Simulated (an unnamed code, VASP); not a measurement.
# Cross-check of GaSb between VASP and the unnamed code, part 3 of 3

Aim: how closely do two programs agree when they are given the same cell, functional and k mesh? The cell is taken from a series of runs on this material, whose earlier steps may have relaxed, scaled, displaced or heated it; both programs get it as it stands.

VASP 6.6.1 and the unnamed code.

So far: Set-up; the unnamed code: zone-centre phonons, LDA, pair 1; VASP: zone-centre phonons, LDA, pair 1; Comparison.

**5. VASP: zone-centre phonons, LDA, pair 2**

Level of this step: LDA; plane waves and PAW (Ga_d, Sb) (VASP).

Second derivatives magnify differences that forces hide, and they need a tight electronic threshold. The cell compared in this pair holds 54.10 Å³, against 53.47 Å³ for the pair before.

File INCAR:

```
SYSTEM = GaSb
PREC = Accurate
ENCUT = 500
EDIFF = 1E-08
NELM = 120
ISMEAR = 1
SIGMA = 0.2
LREAL = .FALSE.
ALGO = Normal
GGA = PW92
NBANDS = 15
LORBIT = 11
LWAVE = .FALSE.
LCHARG = .FALSE.
ISIF = 2
IBRION = 8
LASPH = .TRUE.
GGA_COMPAT = .FALSE.
EFERMI = MIDGAP
KPAR = 2
```

File POSCAR:

```
GaSb
1.0
    0.0000000000      2.9638788139      3.0793050470
    2.9638788139      0.0000000000      3.0793050470
    2.9638788139      2.9638788139      0.0000000000
Ga Sb
1 1
Direct
    0.0000000000      0.0000000000      0.0000000000
    0.7500000000      0.7500000000      0.7500000000
```

File KPOINTS:

```
Automatic mesh
0
Gamma
12 12 12
0 0 0
```

The projector-augmented-wave data sets are Ga_d and Sb (LDA family, release 64).

Command:

```
$ mpirun -np 2 vasp_std
```

Numbers of over 12 decimals in the logs are rounded to 6 here.

The log of the run:

```text
[banner, memory and clock lines left out]
running    2 mpi-ranks, on    1 nodes
[...]
[... a notice as in an earlier step ...]

 LDA part: xc-table for (Slater(with rela. corr.)+PW92), standard interpolation
 POSCAR, INCAR and KPOINTS ok, starting setup
[...]
entering main loop
       N       E                     dE             d eps       ncg     rms          rms(c)
DAV:   1     0.809785860398E+02    0.80979E+02   -0.85488E+03  4938   0.146E+03
DAV:   2    -0.251987562598E+01   -0.83498E+02   -0.80700E+02  5744   0.303E+02
DAV:   3    -0.867473537434E+01   -0.61549E+01   -0.61349E+01  5772   0.682E+01
DAV:   4    -0.878434061893E+01   -0.10961E+00   -0.10959E+00  6179   0.103E+01
[...]
DAV:  11    -0.865171197339E+01   -0.21895E-05   -0.43659E-06  5780   0.195E-02    0.551E-03
DAV:  12    -0.865171193426E+01    0.39134E-07   -0.22666E-07  6136   0.349E-03    0.137E-03
DAV:  13    -0.865171194324E+01   -0.89813E-08   -0.21749E-08  6066   0.143E-03
   1 F= -.86517119E+01 E0= -.86518636E+01  d E =0.455116E-03
[...]
RMM:  10    -0.264715199869E-01   -0.64477E-08   -0.91926E-10 28262   0.800E-05    0.623E-06
 first order change of Fermi-energy   0.27852E-04
 force on displaced ion       2 direction 1 :  -8.862  -0.000   0.000
 Linear response progress:
  Degree of freedom:   4/  4
       N       E                     dE             d eps       ncg     rms          rms(c)
RMM:   1    -0.297215752950E-01   -0.29722E-01   -0.18458E-03 16388   0.147E+00
RMM:   2    -0.265440833395E-01    0.31775E-02   -0.39951E-03 15425   0.420E-01    0.709E-02
RMM:   3    -0.264954765684E-01    0.48607E-04   -0.23105E-04 16847   0.110E-01    0.376E-02
RMM:   4    -0.265293183225E-01   -0.33842E-04   -0.45244E-05 17022   0.469E-02    0.471E-03
RMM:   5    -0.265353214774E-01   -0.60032E-05   -0.64897E-06 17631   0.159E-02    0.301E-03
RMM:   6    -0.265263679793E-01    0.89535E-05   -0.88457E-07 16959   0.521E-03    0.679E-04
RMM:   7    -0.265257099559E-01    0.65802E-06   -0.75976E-08 17653   0.151E-03    0.271E-04
RMM:   8    -0.265256613041E-01    0.48652E-07   -0.15941E-08 17002   0.515E-04    0.683E-05
RMM:   9    -0.265256579454E-01    0.33587E-08   -0.22267E-09 17578   0.189E-04    0.871E-06
 first order change of Fermi-energy   0.75072E-03
 force on displaced ion       2 direction 3 :   0.000   0.000  -8.954
 Linear response finished
```

OUTCAR, selected parts (step 5):

```text
  Total        0.7250765      0.7250765      0.0666811      0.0000000      0.0000000     -0.0000000
  in kB       21.4729052     21.4729052      1.9747385      0.0000000      0.0000000     -0.0000000
  external PRESSURE =      14.9735163 kB  Pullay stress =       0.0000000 kB

 POSITION                                       TOTAL-FORCE (eV/Angst)
 -----------------------------------------------------------------------------------
      0.00000      0.00000      0.00000         0.000000      0.000000      0.000000
      4.44582      4.44582      4.61896        -0.000000     -0.000000     -0.000000
 -----------------------------------------------------------------------------------
    total drift:                                0.000000      0.000000     -0.000002

[... 1 part as in an earlier step ...]

[... 1 further part left out ...]
```

**6. The unnamed code: zone-centre phonons, LDA, pair 2**

The same cell, functional (in two slightly different forms), mesh and smearing now go to the unnamed code, which takes its cutoff from its data sets.

The cell is taken from a series of runs on this material, whose earlier steps may have relaxed, scaled, displaced or heated it; both programs get it as it stands.

File input.yaml:

```yaml
crystal:
  lattice:
    - [0.0, 2.9638788139, 3.079305047]
    - [2.9638788139, 0.0, 3.079305047]
    - [2.9638788139, 2.9638788139, 0.0]
  atoms:
    - { symbol: Ga, position: [0.0, 0.0, 0.0] }
    - { symbol: Sb, position: [0.75, 0.75, 0.75] }
kpoints:
  mp_grid: { grid: [12, 12, 12] }
hamiltonian:
  xc: lda
  pseudopotentials: { kind: paw, paw: { folder: soft_1 }, xc_functional: pbe }
scf:
  occupations: { method: methfessel_paxton, width: 0.2 }
output:
  eigenvalues: true
phonons:
  method: dfpt
```

Command:

```
$ dft run input.yaml --threads 4 --pin off --max-ram 10240MiB --backend cpu --events-out ev --progress --plain --runs-dir out
```

The log of the run:

```text
[...]
Crystal: 2 atoms, lattice volume = 54.101 Å³
Basis set: ecut = 420 eV, 1039 PW (Γ), exchange–correlation on 60×60×60 points (8 copies of the dense FFT grid, shifted against one another)
Bands: 18, of which v1, the nominal top of the filled ones, is band 14 counted from 1 (13 counted from 0)
Symmetry: 8 space group operations
k-points: 280 of 1728 (irreducible under 4 space group operations, time reversal used)
[...]
k-point 1: bands = [... 10 lower, -3.6022, 6.9542, 8.0390, 8.2110, 9.2782, 11.1761, 11.1773, 11.3809]
  k-point 2: bands = [... 10 lower, -3.3772, 5.4787, 7.7173, 7.9246, 9.3273, 11.5884, 11.5955, 12.3284]
  k-point 279: bands = [... 10 lower, -1.1247, 1.0330, 5.6549, 5.6549, 9.2474, 9.5009, 17.2470, 17.2470]
[...]
ASR residual: 4.133e-5 → 0.000e0 eV/Å²; symmetrization residual: 3.355e-6 eV/Å²
  ASR residual per site (eV/Å²): 3.51e-5 4.13e-5
  Γ frequencies (cm⁻¹): 0.00 0.00 0.00 231.26 231.26 231.99
[...]
[key lines of the parts left out:]
SCF converged after 12 iterations
Free energy (F): -10043.108777 eV
Fermi energy:    8.413285 eV
```

Run time: 98 s. Hardware: 4 threads of Intel Xeon at 2.50GHz (Skylake/Cascade Lake), shared host; peak memory 1.1 GiB.

**7. Differences**

What differs besides the data sets and the points named for the pairs above, as far as they apply: the data sets hold 28 valence electrons in the unnamed code (on its PAW soft_1 files) and 18 in VASP. Total energies have different zeros and are not compared.

Both answers:

```tsv
quantity	unnamed code	VASP	difference
optical mode 1 to 2 (cm⁻¹)	231.3	233.2	-0.84 %
optical mode 3 (cm⁻¹)	232.0	234.3	-0.98 %
```

Modes are paired by rising frequency, not by their patterns, so a pair may set unlike modes beside each other; they are those without the splitting of longitudinal modes.

**8. Results**

* r.m.s. difference of the optical zone-centre modes, each program's sorted by frequency (zone-centre phonons, LDA, pair 1): 1.9 cm⁻¹
* difference in optical mode 3 (zone-centre phonons, LDA, pair 1): -1.0 %
* r.m.s. difference of the optical zone-centre modes, each program's sorted by frequency (zone-centre phonons, LDA, pair 2): 2.1 cm⁻¹
* difference in optical mode 3 (zone-centre phonons, LDA, pair 2): -1.0 %

The r.m.s. difference of the optical zone-centre modes, each program's sorted by frequency is 1.9 cm⁻¹ (zone-centre phonons, LDA, pair 1). The data sets hold unlike numbers of valence electrons (28 in the unnamed code and 18 in VASP), so part of the differences may come from the potentials. Among the rows given in per cent, the largest difference of the zone-centre phonons, LDA, pair 1 pair is in optical mode 3, -1.0 %. Among the rows given in per cent, the largest difference of the zone-centre phonons, LDA, pair 2 pair is in optical mode 3, -1.0 %. How closely two codes agree says nothing of how well the functional describes the real material.

[Lines on the potential files, build, host, timing and source positions are cut from VASP's logs without a mark.]

[Logs are printed without paths, hosts, clocks, repeated set-up lines and the standing remarks that a program may print on its own settings, such as how far it seeks lower states.]

[Hosts, paths, dates, database ids (printed as entryN), source tags and the programs' standing remarks are cut or masked in the printed files.]

[VASP runs that did not converge can be left out without a line of their own.]
